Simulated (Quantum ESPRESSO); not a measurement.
## NbTe2 under changes of volume

One of the cells (28.563 Å³/atom); the others are scaled copies at fixed shape and fractional positions:

```xyz
3
Lattice="3.7205 0.0000 0.0000 -1.8602 3.2220 0.0000 0.0000 0.0000 7.1483" Properties=species:S:1:pos:R:3 pbc="T T T"
Te    0.0000    2.1480    1.8183
Te    1.8602    1.0740    5.3300
Nb    0.0000    0.0000    0.0000
```

Measurements of this composition are mostly on another form, of space group No. 12.

- Program: Quantum ESPRESSO 7.5
- Functional: PBE
- Potentials or basis: SSSP 1.3 efficiency PBE
- Cutoff: 748 eV
- Density cutoff: 5987 eV
- k mesh: 8 × 8 × 4
- Occupations: fermi-dirac, width 0.05 eV
- Spin: no spin polarisation

| volume (Å³/atom) | energy over the lowest point (meV/atom) | pressure (GPa) | largest force (eV/Å) |
| --- | --- | --- | --- |
| 26.849 | 26.85 | 5.3 | 0.931 |
| 27.421 | 11.38 | 3.3 | 0.647 |
| 27.992 | ? | ? | ? |
| 28.563 | 0.00 | -0.1 | 0.138 |
| 29.134 | 2.75 | -1.5 | 0.089 |
| 29.706 | 10.36 | -2.8 | 0.299 |
| 30.277 | 22.32 | -3.9 | 0.495 |

Q: What does the run at 27.992 Å³/atom give?

A: Energy over the lowest point 2.67 meV/atom; pressure 1.6 GPa; largest force 0.383 eV/Å.

Worked out: A Birch-Murnaghan fit of order 3 (a polynomial in V^(-2/3)) to the other rows has its minimum at 28.55 Å³/atom with B0 = V·E''(V) = 76 GPa and B' = 4.4 at fixed shape and positions, which overstates the stiffness. It gives 2.67 meV/atom at 27.992 Å³/atom, against the run's 2.67, and -dE/dV = 1.6 GPa, against 1.6.

Energies are extrapolated to zero smearing.

Caveats: this functional lacks dispersion, which binds the layers, so the pressure and a relaxed spacing across them are unreliable.

Timing: 7 timed runs behind this (PBE single point; inputs of 3 atoms) took 54 to 66 s of wall time each (median 63 s), on one thread of Arm Neoverse V2. Launch command: `OMP_NUM_THREADS=1 pw.x -in pw.in > pw.out`. The hosts were shared, so the times are rough.
